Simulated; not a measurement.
EuCo2P2:

```
Eu Co P
1.0
    -1.89076    1.89076    5.43496
     1.89076   -1.89076    5.43496
     1.89076    1.89076   -5.43496
Eu Co P
1 2 2
Direct
  0.00000 0.00000 0.00000
  0.25000 0.75000 0.50000
  0.75000 0.25000 0.50000
  0.35210 0.35210 0.00000
  0.64790 0.64790 0.00000
```

The cell is a database's computed one.

Base run:

* Program: an electronic-structure code
* Functional: PBEsol
* Potentials or basis: built-in PAW
* Cutoff: 420 eV (not typed: the program's choice for these potentials)
* k mesh: 8 × 8 × 8
* Occupations: fermi-dirac, width 0.05 eV
* Spin: collinear spin, ferromagnetic start
* Starting moments: [1.7818181818, 0.5090909091, 0.5090909091, 0.0, 0.0] μB
* Fixed moment: 2.8 μB

Its results: pressure 0.0 GPa; site moments Eu +6.33; Co -1.36; P -0.14 μB; largest force 1.040 eV/Å.

**Question.** After a change of settings the same cell gave: pressure -4.0 GPa; site moments Eu +6.70; Co +0.59; P -0.00 μB; largest force 0.329 eV/Å. Which change was it?
A. fixed moment from 2.8 μB to 16.5 μB; moments at the start from [1.78, 0.51, 0.51, 0.0, 0.0] to [10.5, 3.0, 3.0, 0.0, 0.0]
B. fixed moment from 2.8 μB to 8.2 μB; moments at the start from [1.78, 0.51, 0.51, 0.0, 0.0] to [5.22, 1.49, 1.49, 0.0, 0.0]
C. fixed moment from 2.8 μB to 13.8 μB; moments at the start from [1.78, 0.51, 0.51, 0.0, 0.0] to [8.78, 2.51, 2.51, 0.0, 0.0]
D. fixed moment from 2.8 μB to 22 μB; moments at the start from [1.78, 0.51, 0.51, 0.0, 0.0] to [14.0, 4.0, 4.0, 0.0, 0.0]

**Answer.** B.

Caveats: the total moment is fixed, so each spin has its own Fermi level; the PAW data sets come from PBE, with cores solved anew for the run's functional, which leaves a small shift of forces and pressure; the thresholds are loose for stress; forces of over 1 eV/Å show positions far from the minimum, so gaps and moduli don't describe the material at rest (some runs); the starting moments weren't kept (some runs).

Run times: 7 timed runs behind this (PBEsol single point; inputs of 5 atoms) took 23 to 53 s of wall time each (median 31 s), on one thread of Intel Xeon at 2.3 GHz. Launch command: `dft run input.yaml --threads 1 --pin off --max-ram 3584MiB --backend cpu --events-out ev --progress --plain --runs-dir out`. The hosts were shared with other jobs. The program was a development build.
